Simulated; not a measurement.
SrMn2P2:

```
Sr Mn P
1.0
     3.85173    0.00000    0.00000
    -1.92586    3.33569    0.00000
     0.00000    0.00000    7.12575
Sr Mn P
1 2 2
Direct
  0.00000 0.00000 0.00000
  0.33333 0.66667 0.61223
  0.66667 0.33333 0.38777
  0.33333 0.66667 0.29406
  0.66667 0.33333 0.70594
```

The cell is a database's computed one.

* Program: an electronic-structure code
* Task: relaxation of cell and atoms
* Functional: RPBE
* Potentials or basis: built-in PAW
* Cutoff: 420 eV (not typed: the program's choice for these potentials)
* k mesh: 6 × 6 × 3
* Occupations: fermi-dirac, width 0.05 eV
* Spin: collinear spin, ferromagnetic start
* Starting moments: [0.0, 4.0, 4.0, 0.0, 0.0] μB

At the start: volume 18.31 Å³/atom.

Q: Where does the relaxation end?

A: It ends after 5 steps and the volume is 19.02 Å³/atom (+3.9 %); space group P-3m1 (No. 164, to 0.05 Å); moment 4.78 μB per cell.

The path:
```csv
step,energy change (eV),largest force (eV/Å),volume (Å³)
1,0.0000,0.1956,91.55
2,-0.0200,0.2677,94.14
3,-0.0313,0.0091,94.98
4,-0.0314,0.0031,95.12
5,-0.0321,0.0032,95.12
```

Final structure:
```
Sr Mn P
1.0
     3.91071    0.00000    0.00000
    -1.95535    3.38677    0.00000
     0.00000    0.00000    7.18213
Sr Mn P
1 2 2
Direct
  0.00000 0.00000 0.00000
  0.33333 0.66667 0.61267
  0.66667 0.33333 0.38733
  0.33333 0.66667 0.29301
  0.66667 0.33333 0.70699
```

Caveat: the plane-wave basis is chosen anew once the cell has moved, so the energies of steps on either side of that aren't comparable; only a ferromagnetic start was run, and an antiferromagnetic order may lie lower in energy; the PAW data sets come from PBE, with cores solved anew for the run's functional, which leaves a small shift of forces and pressure.

Run time: the RPBE cell relaxation behind this (5 atoms in its input) took 27 s (wall time) on 2 threads of Arm Neoverse V2, with a peak memory of 0.45 GiB. The command was `dft run input.yaml --threads 2 --pin off --max-ram 5632MiB --backend cpu --events-out ev --progress --plain --runs-dir out`. The host was shared with other jobs. The program was a development build.
